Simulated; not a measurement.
Crystal: FeO (Wuestite).

```
CELL_PARAMETERS angstrom
1.51882 0.87689 2.51958
-1.51882 0.87689 2.51958
0.00000 -1.75378 2.51958
ATOMIC_POSITIONS crystal
Fe 0.00000 0.00000 0.00000
O 0.50000 0.50000 0.50000
```

Base run:

- Program: an electronic-structure code
- Functional: PBEsol
- Potentials or basis: all-electron LAPW, scalar-relativistic
- Cutoff: 348 eV (chosen from the basis error)
- Basis error allowed: 0.001 eV/atom
- k mesh: 11 × 11 × 11
- Occupations: fermi-dirac, width 0.05 eV
- Spin: collinear spin, ferromagnetic start
- Starting moments: [3.0, 0.0] μB

Its results: pressure -9.5 GPa; net moment 4.00 μB per cell; site moments Fe +3.62; O +0.32 μB.

Task: The run is repeated on the same cell with these changes: functional from PBEsol to r2SCAN. What comes out?

Result: Pressure -5.3 GPa; net moment 4.00 μB per cell; site moments Fe +3.68; O +0.28 μB.

Caveats: a cell with one magnetic atom can't hold antiferromagnetic order, which such compounds often take.

Wall times with 2 atoms in the input: PBEsol band structure, 16 s; r2SCAN band structure, 3.9 min. They ran on 2 threads of Intel Xeon 6975P-C (Granite Rapids). This isn't a like-for-like benchmark. The hosts were shared, so the times are rough. The program was a development build.
